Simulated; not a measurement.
Lu on a Hf site in HfSiO4, calculated

Computed with a plane-wave PAW code (scalar-relativistic, PAW set soft_2): PBEsol, collinear spin where a state has unpaired electrons to hold, 420 eV cutoff, k-mesh 2×2×2.

The relaxed host crystal (Kohn–Sham gap 5.37 eV over the whole zone):

```
Hf Si O
1.0
    -3.29101    3.29101    2.98307
     3.29101   -3.29101    2.98307
     3.29101    3.29101   -2.98307
Hf Si O
2 2 8
Direct
  0.00000 0.00000 0.00000
  0.75000 0.25000 0.50000
  0.25000 0.75000 0.50000
  0.50000 0.50000 0.00000
  0.13333 0.31813 0.81521
  0.06813 0.75292 0.68479
  0.06813 0.38333 0.31521
  0.50292 0.31813 0.18479
  0.68187 0.49708 0.81521
  0.61667 0.93187 0.68479
  0.24708 0.93187 0.31521
  0.68187 0.86667 0.18479
```

Supercell of 36 atoms, rows of the matrix [[-1,0,-1],[0,-1,-1],[-1,-1,1]] times the cell vectors; Lu on a Hf site at (0.000, 0.000, 0.000) in fractions of the cell above. Atoms are relaxed at the host's cell; charged cells sit in a uniform background. The cell loses 1 of its 6 Hf, so this is a heavily doped crystal.

The defect was relaxed in the charges 0, -1. Distances from the Lu atom (Å), by shell of the perfect crystal:

| shell | perfect crystal | state A | state B |
| --- | --- | --- | --- |
| 4 O | 2.11 | 2.14 | 2.14 |
| 4 O | 2.25 | 2.34 | 2.35 |
| 2 Si | 2.98 | 3.00 | 2.99 |

| state | moment of the cell (μB) | moment on Lu (μB) | 4f electrons on Lu | gap of the cell on the mesh (eV) | carriers |
| --- | --- | --- | --- | --- | --- |
| A | 0.94 | 0.05 | 13.9 | 0.00 | in a band of the host or near its edge |
| B | 0.00 | 0.00 | – | 5.15 | none in the bands |

On this mesh the host's own supercell has a gap of 5.38 eV.

Task: Which state has which charge?

Result: A has charge 0; B has charge -1.

At charge 0 a carrier lies in a band of the host or at its edge (levels aligned by the semicore states), so it isn't shown to be bound to the defect (semilocal functionals spread carriers too far and can miss a bound one), and no level is taken from that state.

Task: Where are the charge-transition levels, and which charge is stable?

Result: No transition between neighbouring charges can be given. Lowest charge for a Fermi level at mid gap: -1, at the conduction band bottom: -1 (among the charges 0, -1). With the Fermi level at the valence band top the state -1 costs 3.08 eV, and 0.39 eV with the Fermi level at mid gap, which lies 2.69 eV above the valence band top; atoms are taken from and to the elements' standard states.

No formation energy is given for the neutral state, since the neutral cell holds a carrier in a band.

Caveats: semilocal functionals make gaps too small, which shifts levels too; small supercell, so energies and levels can be off by tenths of an eV; the atoms kept the symmetry of the start, so a distorted state could lie lower.

Run times: 6 of the runs behind this took 4.4 s to 1.7 min of wall time each (median 22 s), on 8 threads of Arm Neoverse V1. Among them: PBEsol single point (36 atoms), 4.4 s; PBEsol cell relaxation (12 atoms), 23 s; PBEsol relaxation (2 runs, 36 atoms), 22 to 86 s each; PBEsol phonon run, 1.7 min. Launch command: `dft run input.yaml --threads 8 --pin off --max-ram 16384MiB --backend cpu --events-out ev --progress --plain --runs-dir out`. The times give a sense of scale, and aren't a controlled comparison. The machines were shared with other jobs. The program was a development build.
